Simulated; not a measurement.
**Y2In: frozen-core PAW against all-electron methods**

```xyz
6
Lattice="5.3700 0.0000 0.0000 -2.6850 4.6506 0.0000 0.0000 0.0000 6.7900" Properties=species:S:1:pos:R:3 pbc="T T T"
Y     0.0000    3.1004    5.0925
Y     2.6850    1.5502    1.6975
Y     0.0000    0.0000    0.0000
Y     0.0000    0.0000    3.3950
In    0.0000    3.1004    1.6975
In    2.6850    1.5502    5.0925
```

Atom numbers follow the list: Y1, Y2, Y3, Y4, In5, In6.

The cell is COD entry 1539401, as deposited and not checked against the literature; nothing was relaxed.

Spin–orbit coupling is left out, though it moves levels of the heavy atoms by tenths of an eV or more.

Methods: DFT, PBE, PAW with the program's default frozen-core files, scalar-relativistic; DFT, PBE, all-electron PAW with datasets made for the crystal, scalar-relativistic; DFT, PBE, all-electron LAPW, scalar-relativistic.

For PAW: a Γ-centred 7×7×5 k mesh, Fermi–Dirac smearing of 0.05 eV, cutoff 420 eV, no spin polarisation. The crystal-made all-electron datasets (AE datasets) take a cutoff of 240 eV at this cell. LAPW targets a basis error of 1 meV/atom. The runs share mesh, smearing and spin set-up. Plane-wave (PAW) pressures include the program's estimate of the Pulay term.

Stress and pressure are positive in compression.

Spin–orbit coupling is left out, which moves gradients at and beside heavy atoms by some per cent and at worst by a factor of two.

In a metal, gradients converge slowly with the k mesh: the values move by tens of per cent from one mesh to another, at times in sign, so only the comparison on one mesh counts.

Levels count from the Fermi level.

```tsv
quantity	PAW	AE datasets	LAPW
pressure (GPa)	0.63	0.63	0.63
stress xx (GPa)	0.90	0.90	0.90
stress zz (GPa)	0.08	0.09	0.09
highest filled level at A (eV)	-1.347	-1.348	-1.348
lowest empty level at A (eV)	0.089	0.089	0.089
highest filled level at Γ (eV)	-0.358	-0.358	-0.358
lowest empty level at Γ (eV)	0.005	0.005	0.005
field gradient Vzz at Y1 (10²¹ V/m²)	?	?	–
field gradient Vzz at Y3 (10²¹ V/m²)	-2.29	-2.25	–
field gradient Vzz at In5 (10²¹ V/m²)	2.97	2.93	–
```

(1) Fill in "PAW" for the row "field gradient Vzz at Y1 (10²¹ V/m²)".

(2) Give the missing entry: row "field gradient Vzz at Y1 (10²¹ V/m²)", column "AE datasets".

## Answers

(1) 1.75.

(2) 1.69.

Time and hardware: 3 timed runs behind this (inputs of 6 atoms) needed 15 to 29 s of wall time each, on 2 threads (processor not recorded). The program was a development build.
